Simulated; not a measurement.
## TaW: enthalpy against pressure

TaW, Cmmm, a = 3.207 Å, b = 4.562 Å, c = 4.508 Å. The structure is a Materials Project entry; whether it is the stable form wasn't checked. The program: PBEsol, PAW, 420 eV, Γ-centred 16×16×10 mesh on 2 atoms, Gaussian smearing 0.10 eV; no spin polarisation. Cell and atoms are relaxed at each pressure, and no other structure is tried, so the rows at high pressure may lie past a change of phase. y is the enthalpy over the state at zero pressure; there V0 = 16.493 Å³/atom. The pressures are the targets, met within 0.04 GPa.

```
P (GPa) y (eV/atom)
   -1.0      -0.1031
    0.0       0.0000
    1.0       0.1027
    4.0       0.4086
   12.0       1.2087
   25.0            ?
   50.0       4.7636
   90.0       8.1931
```

Q: Fit y = c1 P + c2 P² + c3 P³ to the other rows, say what c1 and c2 mean, and predict the missing value.

A: Least squares on the rows shown. y = 0.10276 P − 0.00017408 P² + 4.8677×10⁻⁷ P³. Since dH/dP = V, c1 is V0: 0.10276 eV/GPa × 160.2 = 16.462 Å³ against 16.493; c2 = −V0/(2B0) gives B0 = 295 GPa, where a Birch–Murnaghan fit to the volumes of the same runs (not shown) gives 262 GPa: a cubic over this range folds the higher terms into c2. At P = 25.0 the fit asked for gives 2.4678 eV/atom. The run gave 2.4662 eV/atom, so the fit is 0.0016 eV/atom too high, 0.019 % of the span of the series, against an rms of 0.0002 eV/atom on the fitted rows. With a term in P⁴ added, a fit to the same known rows predicts 2.4659 eV/atom, so most of the miss is curvature that the known rows already hold.

The mesh isn't the same in all rows (16×16×10, 18×18×10). Spin–orbit coupling is left out, which can shift energies with elements as heavy as these.

Timing: 8 of the runs behind this (inputs of 2 atoms) took 49 to 87 s of wall time each (median 58 s), on 1 to 2 threads of AMD EPYC 7R43 (Zen 3), where recorded. Among them: PBEsol cell relaxation, 49 s on 2 threads. Some hosts were shared, and the program was a development build.
